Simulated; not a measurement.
Geometry optimisation: input, command and trajectory.

```yaml
crystal:
  lattice:
    - [0.0, 3.706, 3.706]
    - [3.706, 0.0, 3.706]
    - [3.706, 3.706, 0.0]
  atoms:
    - { symbol: Hf, position: [0.0, 0.0, 0.0] }
    - { symbol: Hf, position: [0.25, 0.25, 0.25] }
    - { symbol: V, position: [0.625, 0.625, 0.625], spin: 0.31 }
    - { symbol: V, position: [0.125, 0.625, 0.625], spin: 0.31 }
    - { symbol: V, position: [0.625, 0.625, 0.125], spin: 0.31 }
    - { symbol: V, position: [0.625, 0.125, 0.625], spin: 0.31 }
basis:
  ecutwfc: 420
kpoints:
  mp_grid: { grid: [8, 8, 8] }
hamiltonian:
  xc: pbe
scf:
  occupations: { method: gaussian, width: 0.1 }
output:
  forces: true
  stress: true
  eigenvalues: true
  populations: true
  write_density: true
  write_potential: true
  elf: true
  volumetric_format: npy
magnetization:
  spin_polarized: true
relax:
  adjacent_minimum: "off"
  f_tol: 0.005
  max_steps: 80
  cell: { stress_tol: 0.05 }
```

```bash
dft run input.yaml --threads 1 --pin off --max-ram 2560MiB --backend cpu --events-out ev --progress --plain --runs-dir out
```

These are results of DFT PBE, scalar-relativistic, plane waves, PAW, not measurements.

Of 5 frames 5 are shown, positions in Å and forces in eV/Å; the SCF threshold varies from step to step. Steps run on the plane waves of an earlier cell, with a Pulay correction in the pressure. The basis is chosen afresh for the last frame, the zero of the energies, and at times for earlier ones too; energy and pressure step there, also at an unchanged geometry.

```xyz
6
Lattice="0.0000 3.7060 3.7060 3.7060 0.0000 3.7060 3.7060 3.7060 0.0000" Properties=species:S:1:pos:R:3:forces:R:3 pbc="T T T" step=1 free_energy_over_end_meV_per_atom=10.04 pressure_GPa=-4.80
Hf    0.0000    0.0000    0.0000    0.0000    0.0000    0.0000
Hf    1.8530    1.8530    1.8530    0.0000    0.0000    0.0000
V     4.6325    4.6325    4.6325    0.0000    0.0000    0.0000
V     4.6325    2.7795    2.7795    0.0000    0.0000    0.0000
V     2.7795    2.7795    4.6325    0.0000    0.0000    0.0000
V     2.7795    4.6325    2.7795    0.0000    0.0000    0.0000
6
Lattice="0.0000 3.6334 3.6334 3.6334 0.0000 3.6334 3.6334 3.6334 0.0000" Properties=species:S:1:pos:R:3:forces:R:3 pbc="T T T" step=2 free_energy_over_end_meV_per_atom=2.93 pressure_GPa=3.16
Hf    0.0000    0.0000    0.0000    0.0000    0.0000    0.0000
Hf    1.8167    1.8167    1.8167    0.0000    0.0000    0.0000
V     4.5417    4.5417    4.5417    0.0000    0.0000    0.0000
V     4.5417    2.7250    2.7250    0.0000    0.0000    0.0000
V     2.7250    2.7250    4.5417    0.0000    0.0000    0.0000
V     2.7250    4.5417    2.7250    0.0000    0.0000    0.0000
6
Lattice="0.0000 3.6615 3.6615 3.6615 0.0000 3.6615 3.6615 3.6615 0.0000" Properties=species:S:1:pos:R:3:forces:R:3 pbc="T T T" step=3 free_energy_over_end_meV_per_atom=-0.21 pressure_GPa=-0.27
Hf    0.0000    0.0000    0.0000    0.0000    0.0000    0.0000
Hf    1.8308    1.8308    1.8308    0.0000    0.0000    0.0000
V     4.5769    4.5769    4.5769    0.0000    0.0000    0.0000
V     4.5769    2.7461    2.7461    0.0000    0.0000    0.0000
V     2.7461    2.7461    4.5769    0.0000    0.0000    0.0000
V     2.7461    4.5769    2.7461    0.0000    0.0000    0.0000
6
Lattice="0.0000 3.6591 3.6591 3.6591 0.0000 3.6591 3.6591 3.6591 0.0000" Properties=species:S:1:pos:R:3:forces:R:3 pbc="T T T" step=4 free_energy_over_end_meV_per_atom=-0.25 pressure_GPa=0.00
Hf    0.0000    0.0000    0.0000    0.0000    0.0000    0.0000
Hf    1.8296    1.8296    1.8296    0.0000    0.0000    0.0000
V     4.5739    4.5739    4.5739    0.0000    0.0000    0.0000
V     4.5739    2.7444    2.7444    0.0000    0.0000    0.0000
V     2.7444    2.7444    4.5739    0.0000    0.0000    0.0000
V     2.7444    4.5739    2.7444    0.0000    0.0000    0.0000
6
Lattice="0.0000 3.6591 3.6591 3.6591 0.0000 3.6591 3.6591 3.6591 0.0000" Properties=species:S:1:pos:R:3:forces:R:3 pbc="T T T" step=5 free_energy_over_end_meV_per_atom=0.00 pressure_GPa=0.01
Hf    0.0000    0.0000    0.0000    0.0000    0.0000    0.0000
Hf    1.8296    1.8296    1.8296    0.0000    0.0000    0.0000
V     4.5739    4.5739    4.5739    0.0000    0.0000    0.0000
V     4.5739    2.7444    2.7444    0.0000    0.0000    0.0000
V     2.7444    2.7444    4.5739    0.0000    0.0000    0.0000
V     2.7444    4.5739    2.7444    0.0000    0.0000    0.0000
```

The run took 4.3 min on 1 thread of Arm Neoverse V1, with other jobs on the host, peak memory 0.61 GiB.

Spin-orbit coupling is left out, which matters for the bands of heavy elements.